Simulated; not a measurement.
SrCd under pressure: fit and missing row

SrCd, Pm-3m, a = 4.044 Å. The structure is a COD entry; whether it is the stable form wasn't checked. The program: r2SCAN, PAW, 500 eV, Γ-centred 10×10×10 mesh on 2 atoms, Gaussian smearing 0.10 eV; no spin polarisation. Cell and atoms are relaxed at each pressure, and no other structure is tried, so the rows at high pressure may lie past a change of phase.

| V (Å³/atom) | P (GPa) |
| --- | --- |
| 19.906 | 39.99 |
| 23.198 | 19.99 |
| ? | 9.99 |
| 28.750 | 4.97 |
| 30.973 | 2.01 |
| 33.070 | 0.02 |
| 36.014 | -1.92 |

**Question.** Take V0 = 33.070 Å³/atom, count pressures from its P0 = 0.02 GPa, fit the third-order Birch–Murnaghan form to the other rows, and predict the missing volume.

**Answer.** With the Eulerian strain f = ½[(V0/V)^(2/3) − 1] and y = (P − P0)/[3f(1 + 2f)^(5/2)], the form is the line y = B0 + 1.5 B0 (B0′ − 4) f. Rows (f, y): 0.20135, 28.40; 0.13332, 27.65; 0.04891, 26.72; 0.02232, 26.65; -0.02763, 26.98. Means f = 0.07565, y = 27.280; Σ(Δf)² = 0.03335, ΣΔfΔy = 0.2417; the slope is their ratio. y = 26.73 + 7.246 f GPa, so B0 = 26.7 GPa and B0′ = 4 + 2 × (7.246)/(3 × 26.73) = 4.18. P = 9.99 GPa is met at f = 0.08287 (y = 27.330), so V = V0 (1 + 2f)^(−3/2) = 26.274 Å³/atom. The run gave 26.195 Å³/atom, so the fit is 0.079 Å³/atom too high, 0.49 % of the span of the series, against an rms of 0.038 Å³/atom on the fitted rows. The points of y bend away from a line: a fourth-order term fitted to them gives P = 10.06 GPa at this row's volume (the line 10.19, the run 9.99).

The mesh isn't the same in all rows (10×10×10, 12×12×12).

Run times: 7 of the runs behind this (inputs of 2 atoms) took 26 to 62 s of wall time each (median 41 s), on one thread of Arm Neoverse V1. Of these: r2SCAN cell relaxation, 39 s. Launch command: `dft run input.yaml --threads 1 --pin off --max-ram 2560MiB --backend cpu --events-out ev --progress --plain --runs-dir out`. The hosts were shared with other jobs. The program was a development build.
